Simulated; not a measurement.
The system is ZrO2.

```
Zr O
1.0
     7.66609    0.00000    0.00000
     0.00000    3.44779    0.00000
     0.00000    0.00000    5.42584
Zr O
4 8
Direct
  0.16957 0.75000 0.85605
  0.66957 0.75000 0.64395
  0.33043 0.25000 0.35605
  0.83043 0.25000 0.14395
  0.89002 0.75000 0.89155
  0.64336 0.25000 0.86905
  0.14336 0.25000 0.63095
  0.39002 0.75000 0.60845
  0.60998 0.25000 0.39155
  0.85664 0.75000 0.36905
  0.35664 0.75000 0.13095
  0.10998 0.25000 0.10845
```

Measurements of this composition are mostly on another form, of space group No. 14.

* Program: an electronic-structure code
* Task: relaxation of cell and atoms
* Functional: RPBE
* Dispersion: D3(BJ)
* Potentials or basis: built-in PAW
* Cutoff: 420 eV (not typed: the program's choice for these potentials)
* k mesh: 4 × 8 × 5
* Occupations: fermi-dirac, width 0.05 eV
* Spin: no spin polarisation

At the start: volume 11.95 Å³/atom.

How do energy, volume and symmetry change on relaxing?

It ends after 10 steps and the volume is 11.05 Å³/atom (-7.6 %); space group Pnma (No. 62, to 0.05 Å).

The path:
```
step  energy change (eV)  largest force (eV/Å)  volume (Å³)
   1              0.0000                0.2061       143.41
   2             -0.4193                0.5720       129.85
   3             -0.5007                0.1086       133.45
   4             -0.5081                0.0878       133.14
   5             -0.5115                0.0447       132.81
   6             -0.5121                0.0293       132.80
   7             -0.5121                0.0023       132.83
   8             -0.4870                0.0024       132.83
   9             -0.4884                0.0016       132.57
  10             -0.4873                0.0016       132.57
```

Final structure:
```
CELL_PARAMETERS angstrom
7.51298 0.00000 0.00000
0.00000 3.33471 0.00000
0.00000 0.00000 5.29143
ATOMIC_POSITIONS crystal
Zr 0.16893 0.75000 0.85049
Zr 0.66893 0.75000 0.64951
Zr 0.33107 0.25000 0.35049
Zr 0.83107 0.25000 0.14951
O 0.88783 0.75000 0.89521
O 0.63085 0.25000 0.88319
O 0.13085 0.25000 0.61681
O 0.38783 0.75000 0.60479
O 0.61217 0.25000 0.39521
O 0.86915 0.75000 0.38319
O 0.36915 0.75000 0.11681
O 0.11217 0.25000 0.10479
```

Caveat: the plane-wave basis is chosen anew once the cell has moved, so the energies of steps on either side of that aren't comparable; the pressure holds a Pulay correction of +0.6 GPa for the finite cutoff; the PAW data sets come from PBE, with cores solved anew for the run's functional, which leaves a small shift of forces and pressure.

Timing: the RPBE+D3(BJ) cell relaxation behind this (12 atoms in its input) took 74 s (wall time) on 4 threads of Arm Neoverse V1, with a peak memory of 0.72 GiB. Command: `dft run input.yaml --threads 4 --pin off --max-ram 11264MiB --backend cpu --events-out ev --progress --plain --runs-dir out`. The host was shared, and the program was a development build.
